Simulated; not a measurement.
Al3Cu2: a faulty run and its cure

The input below was meant for crystalline Al3Cu2, with r2SCAN, plane waves and PAW.

```yaml
crystal:
  lattice:
    - [4.0919516368, 0.0, 0.0]
    - [-2.0459758184, 3.5437340685, 0.0]
    - [0.0, 0.0, 4.9927787]
  atoms:
    - { symbol: Al, position: [0.0, 0.0, 0.0] }
    - { symbol: Al, position: [0.3333333333, 0.6666666667, 0.34992535] }
    - { symbol: Al, position: [0.6666666667, 0.3333333333, 0.65007465] }
    - { symbol: Cu, position: [0.3333333333, 0.6666666667, 0.83951213] }
    - { symbol: Cu, position: [0.6666666667, 0.3333333333, 0.16048787] }
basis:
  ecutwfc: 500
kpoints:
  mp_grid: { grid: [12, 12, 8] }
hamiltonian:
  xc: r2scan
scf:
  occupations: { method: gaussian, width: 0.1 }
  n_extra_bands: 0
output:
  forces: true
  stress: true
  eigenvalues: true
```

Command:

```bash
dft run input.yaml --threads 1 --pin off --max-ram 2560MiB --backend cpu --events-out ev --progress --plain --runs-dir out
```

The program printed:

```text
Error: inconsistent input (scf.n_extra_bands, scf.occupations.method): n_bands = 24 leaves no empty band above the 24 bands per channel that the deck's 47 electrons occupy, and the occupations search for the Fermi level (a smearing at a finite width, or tetrahedra): a level found among occupied bands alone can fill a metal as an insulator …
```

**Question.** What is wrong, and how is it cured?

**Answer.** The fault is no empty bands beside a smearing. A smearing spreads electrons over states above the Fermi level, and these must be among the bands solved. The cure is more bands.

The change to the input:

```diff
 scf:
-  n_extra_bands: 0
```

Result of the mended run: a pressure of 0.50 GPa, a largest force of 0.017 eV/Å, no gap.

The mended run took 80 s on 1 thread of Intel(R) Xeon(R) Processor @ 2.50GHz (Skylake/Cascade Lake), on a shared host, peak memory 0.69 GiB.